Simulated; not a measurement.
**MgPd**

```yaml
crystal:
  lattice:
    - [3.15538, 0.00000, 0.00000]
    - [0.00000, 3.15538, 0.00000]
    - [0.00000, 0.00000, 3.15538]
  atoms:
    - { symbol: Mg, position: [0.00000, 0.00000, 0.00000] }
    - { symbol: Pd, position: [0.50000, 0.50000, 0.50000] }
```

Atom numbers follow the list: Mg1, Pd2.

Conventional cell: a = 3.155 Å, b = 3.155 Å, c = 3.155 Å, α = 90.00°, β = 90.00°, γ = 90.00°. Mg (atom 1) is surrounded by 8 Pd at 2.73 Å. Pd (atom 2) is surrounded by 8 Mg at 2.73 Å.

The cell is the one relaxed in the Materials Project (mp-506), not relaxed further here; entries there can be hypothetical.

Spin polarisation is left out, and whether a magnetic state lies lower isn't shown here.

All numbers are computed: DFT, PBEsol, all-electron LAPW, scalar-relativistic; DFT, PBEsol, PAW with the program's default frozen-core files, scalar-relativistic.

For LAPW: a Γ-centred 13×13×13 k mesh, Fermi–Dirac smearing of 0.08 eV, basis error target 0.25 meV/atom, no spin polarisation. PAW takes a cutoff of 420 eV at this cell (files made with PBE, cores remade for this functional). The runs share mesh, smearing and spin set-up. Values come from LAPW unless marked.

```json
{
  "Pressure at this cell": "-1.14 GPa",
  "Löwdin charges (with 0.83 e of the cell spilling out of the atomic basis, so their sizes and signs hang on that basis)": "Mg1 0.55, Pd2 0.28 e",
  "Volume per atom": "15.71 Å³"
}
```

(1) Give the computed value. Band gap.

(2) Predict this quantity. Density of states at the Fermi level (0.2 eV bin).

(3) Give the computed value. Bader charges (from the PAW run).

## Answers

(1) none: bands cross the Fermi level, a metal.

(2) 0.90 states/eV per cell.

(3) Mg1 +1.53, Pd2 -1.53 e.

Run times: of two timed runs behind this (inputs of 2 atoms), the shorter took 8.7 s of wall time and the longer 22 s, on one thread of Intel Xeon 6975P-C (Granite Rapids). Launch command: `dft run input.yaml --threads 1 --pin off --max-ram 2048MiB --backend cpu --events-out ev --progress --plain --runs-dir out`. The hosts were shared with other jobs. The program was a development build.
